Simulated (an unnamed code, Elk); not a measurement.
**Bands of CuCl**

```xyz
2
Lattice="0.0000 2.5559 2.5559 2.5559 0.0000 2.5559 2.5559 2.5559 0.0000" Properties=species:S:1:pos:R:3 pbc="T T T"
Cu    0.0000    0.0000    0.0000
Cl    2.5559    2.5559    2.5559
```

Atoms are numbered in the order listed.

The cell is the one relaxed in the Materials Project (mp-571386), not relaxed further here; entries there can be hypothetical.

These are results of Elk 11.2.3 with local patches, DFT, PBE, all-electron APW+lo, Dirac cores, scalar-relativistic bands with second-variational spin-orbit coupling, not measurements.

The runs use a Γ-centred 8×8×8 k mesh, Fermi–Dirac smearing of 0.0136 eV, R·Kmax = 8 on the mean sphere radius, lmax = 10, no spin polarisation; Elk's stock basis has no local orbital for empty d or f shells, so empty levels can lie too high; the unnamed code's LAPW agrees with Elk's plain run of this crystal within 0.15 eV in the gap (where the two part, Elk's levels and gaps are left out); second-variational spin–orbit splittings of p shells run somewhat low.

Points in fractions of the reciprocal vectors of this cell: Γ (0, 0, 0), X (0.5, 0, 0.5), U (0.625, 0.25, 0.625), K (0.375, 0.375, 0.75), L (0.5, 0.5, 0.5), W (0.5, 0.25, 0.75). The path joins them by straight lines in the order Γ–X–U–K–Γ–L–W–X; legs that retrace an earlier one aren't tabulated. Energies are in eV from the top of the valence band.

(1) Is there a gap, and where are the band edges?

(2) List the levels between -8 and 6 eV at the symmetry points.

(3) What is the character of the state at the top of the valence band on the path?

(4) What is the character of the state at the bottom of the conduction band on the path?

## Answers

(1) 0.27 eV, indirect from L (0.5, 0.5, 0.5) to Γ (so small a gap may close at points that the mesh and path miss).

(2) 
Γ: -3.72 (×2), -3.58 (×4), -1.79 (×4), -1.55 (×2), -1.52 (×4), 0.27 (×2)
X: -6.62 (×2), -4.81 (×2), -4.72 (×2), -2.10 (×2), -1.42 (×2), -1.29 (×2), -1.08 (×2), -0.97 (×2), 0.72 (×2)
U: -6.25 (×2), -6.00 (×2), -4.84 (×2), -1.64 (×2), -1.31 (×2), -1.11 (×2), -0.99 (×2), -0.83 (×2), 2.24 (×2)
K: -6.25 (×2), -6.00 (×2), -4.84 (×2), -1.64 (×2), -1.31 (×2), -1.11 (×2), -0.99 (×2), -0.83 (×2), 2.24 (×2)
L: -7.42 (×2), -4.79 (×2), -4.75 (×2), -1.32 (×2), -1.28 (×2), -1.08 (×2), -0.03 (×2), 0.00 (×2), 3.11 (×2)
W: -5.93 (×2), -5.88 (×2), -5.53 (×2), -1.43 (×2), -1.38 (×2), -1.16 (×2), -1.03 (×2), -1.00 (×2), 3.15 (×2)

(3) Cu d 77 %, Cl p 20 % inside the spheres, with 3 % between them (or in higher l).

(4) Cu s 35 %, Cl s 21 % inside the spheres, with 44 % between them (or in higher l).

Wall time of the runs with 2 atoms in the input: unnamed code, 7.1 s. They ran on one thread (processor not recorded). The unnamed code was a development build.
